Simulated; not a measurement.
Density of states of WO$_{3}$ (P2_1/c, a = 5.383 Å, b = 5.363 Å, c = 7.874 Å, α = 90.00°, β = 90.05°, γ = 90.00°), in states per eV and primitive cell, averaged over bins of 0.3 eV. Theory: DFT PBE, scalar-relativistic, plane waves, PAW.

Plane waves to 420 eV, a k mesh through Γ of 6×6×4 on the computed 16-atom cell and Gaussian smearing (0.02 eV); no spin polarisation.

The cell is relaxed at this level. The states (both spins) are summed by tetrahedra on a 9×9×6 mesh at the self-consistent density. Energies are bin centres; the table starts no lower than −8 eV and ends at 6 eV, or lower where the solved bands end.

The gap is 1.63 eV at this level, with the zero inside it.

```tsv
E − E_F (eV)	total	O 2p	W 5d	O 2s	W 6s
-7.40	8.98	5.51	2.95	0.07	0.37
-7.10	8.44	5.37	2.46	0.15	0.35
-6.80	6.61	4.40	1.64	0.16	0.29
-6.50	5.90	4.03	1.36	0.17	0.21
-6.20	6.56	4.55	1.49	0.18	0.19
-5.90	11.45	7.27	3.78	0.12	0.09
-5.60	11.59	7.58	3.58	0.17	0.07
-5.30	8.32	5.48	2.55	0.11	0.04
-5.00	11.98	8.12	3.42	0.18	0.07
-4.70	13.24	9.10	3.70	0.19	0.05
-4.40	12.93	9.08	3.44	0.17	0.04
-4.10	15.24	11.14	3.63	0.17	0.04
-3.80	13.13	10.19	2.51	0.13	0.03
-3.50	11.64	9.29	1.95	0.11	0.03
-3.20	9.33	7.85	1.13	0.07	0.03
-2.90	3.83	3.27	0.44	0.02	0.01
-2.60	10.19	9.44	0.49	0.11	0.03
-2.30	18.73	17.87	0.45	0.17	0.04
-2.00	19.43	18.82	0.31	0.09	0.01
-1.70	12.40	12.11	0.14	0.03	0.01
-1.40	11.35	11.16	0.08	0.01	0.00
-1.10	7.59	7.50	0.04	0.01	0.00
-0.80	1.14	1.13	0.00	0.00	0.00
-0.50	0.00	0.00	0.00	0.00	0.00
-0.20	0.00	0.00	0.00	0.00	0.00
0.10	0.00	0.00	0.00	0.00	0.00
0.40	0.00	0.00	0.00	0.00	0.00
0.70	0.01	0.00	0.01	0.00	0.00
1.00	1.84	0.41	1.40	0.02	0.00
1.30	3.27	0.78	2.40	0.04	0.00
1.60	3.79	1.01	2.67	0.05	0.01
1.90	4.82	1.40	3.26	0.06	0.01
2.20	5.20	1.61	3.41	0.06	0.02
2.50	5.42	1.78	3.43	0.06	0.02
2.80	7.31	2.55	4.48	0.06	0.02
3.10	9.03	3.27	5.40	0.07	0.03
3.40	10.35	3.87	6.02	0.06	0.04
3.70	12.26	4.61	6.96	0.10	0.05
4.00	9.20	3.41	5.08	0.10	0.03
4.30	7.41	2.48	4.10	0.26	0.02
4.60	0.12	0.04	0.06	0.00	0.00
4.90	1.98	0.41	1.17	0.23	0.01
5.20	2.59	0.43	1.57	0.40	0.02
5.50	3.79	0.59	2.28	0.62	0.05
5.80	4.29	0.66	2.47	0.73	0.15
```

The columns after the total are the main Löwdin projections on the occupied valence shells of the potentials; 2 others are left out. The rest of the total lies in those, in shells that are empty in the free atom, which aren't projected, and between the atoms.

Spin-orbit coupling is left out, which matters for the bands of heavy elements.

Cost: 1 run of about 2.9 core-minutes, on Intel Xeon 6975P-C (Granite Rapids) (shared hosts).